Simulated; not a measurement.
An input for the program (ZrB):

File input.yaml:

```yaml
crystal:
  lattice: { a: 4.65, b: 4.65, c: 4.65, alpha: 90.0, beta: 90.0, gamma: 90.0 }
  space_group: 225
  setting: { hermann_mauguin: Fm-3m }
  reduce_to_primitive: true
  atoms:
    - { symbol: Zr, position: [0.0, 0.0, 0.0] }
    - { symbol: B, position: [0.5, 0.0, 0.0] }
  symmetry: { detect: false }
kpoints:
  mp_grid: { grid: [10, 10, 10] }
scf:
  occupations: { method: tetrahedron_uncorrected }
hamiltonian:
  xc: r2scan
  dispersion: rvv10
  pseudopotentials: { kind: all_electron, datasets: crystal }
  hubbard:
    sites: [{ species: Zr, l: d, u_eff: 5 }]
    double_counting: fll
    projectors: augmentation-sphere
output:
  forces: true
  stress: true
  eigenvalues: true
  elf: true
  volumetric_format: npy
```

Potentials or basis: all-electron PAW datasets made for the crystal.

Run with:

```sh
$ dft run input.yaml --threads 1 --pin off --max-ram 2560MiB --backend cpu --events-out ev --progress --plain --runs-dir out
```

Does this run start?

The run stopped without a result. It printed:

Output:

```text
Error: hamiltonian.pseudopotentials.datasets: crystal, beside a feature not held to (hamiltonian.dispersion: rvv10; scf.occupations.method: tetrahedron|tetrahedron_uncorrected; output.elf: true, beside hamiltonian.hubbard) — the datasets of this kind: all_electron run are made for its crystal, and no such run has been held to what stands beside, or a reason given rules it out; change each as told or leave it out, or set another kind (and leave the keys of all_electron out)
```

Timing: a run of the calculation behind this (2 atoms in its input) lasted 0.42 s of wall time on one thread of Arm Neoverse V1, with a peak memory of 0.13 GiB. The host was shared, and the program was a development build.
